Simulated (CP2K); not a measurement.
KTaO3:

```
CELL_PARAMETERS angstrom
3.98830 0.00000 0.00000
0.00000 3.98830 0.00000
0.00000 0.00000 3.98830
ATOMIC_POSITIONS crystal
Ta 0.00000 0.00000 0.00000
K 0.50000 0.50000 0.50000
O 0.00000 0.00000 0.50000
O 0.00000 0.50000 0.00000
O 0.50000 0.00000 0.00000
```

Program: CP2K 2026.2. Alike in all runs: task band structure; cell as given; k mesh 7 × 7 × 7.

Question: Order these runs on this cell by their pressure, lowest first.
A. level LDA; potentials or basis GTH_POTENTIALS Ta GTH-PADE-q13, K GTH-PADE-q9, O GTH-PADE-q6; TZVP-MOLOPT-PBE-GTH basis; spin off; smearing fermi-dirac 0.05 eV; NGRIDS 4; points a segment of the path (NPOINTS) 10; bands added on the path 6; k points reduced by the point group yes
B. level PBE; potentials or basis GTH_SOC_POTENTIALS Ta GTH-PBE-q13, K GTH-PBE-q9, O GTH-PBE-q6; TZVP-MOLOPT-PBE-GTH basis; spin SOC, no magnetisation; smearing fermi-dirac 0.1 eV; NGRIDS 5; points a segment of the path (NPOINTS) 10; bands added on the path 6; soc after scf yes
C. level PBEsol; potentials or basis POTENTIAL_UZH Ta GTH-PBE-q13, K GTH-PBE-q9, O GTH-PBE-q6; TZVP-MOLOPT-PBE-GTH basis; spin off; smearing fermi-dirac 0.01 eV; NGRIDS 4; points a segment of the path (NPOINTS) 6; bands added on the path 2; k points reduced by the point group yes

Answer: A (-60.5 GPa), C (-2.6 GPa), B (1.8 GPa).

Caveats: the basis of atomic orbitals isn't converged, which shifts pressures, moduli and gaps; the potentials were made for another functional, which shifts forces and pressure (some runs); the pressure on the cell as given is tens of GPa (some runs); the run breaks the cell's symmetry a little (some runs).

Wall-clock times with 5 atoms in the input: PBEsol band structure, 54 s; LDA band structure, 60 s; PBE band structure with spin-orbit coupling, 1.8 min. They ran on 2 threads of Arm Neoverse V1. Launch command: `OMP_NUM_THREADS=2 cp2k.psmp -i ktao3_bands.inp -o ktao3_bands.out`. This isn't a like-for-like benchmark. The hosts were shared, so the times are rough.
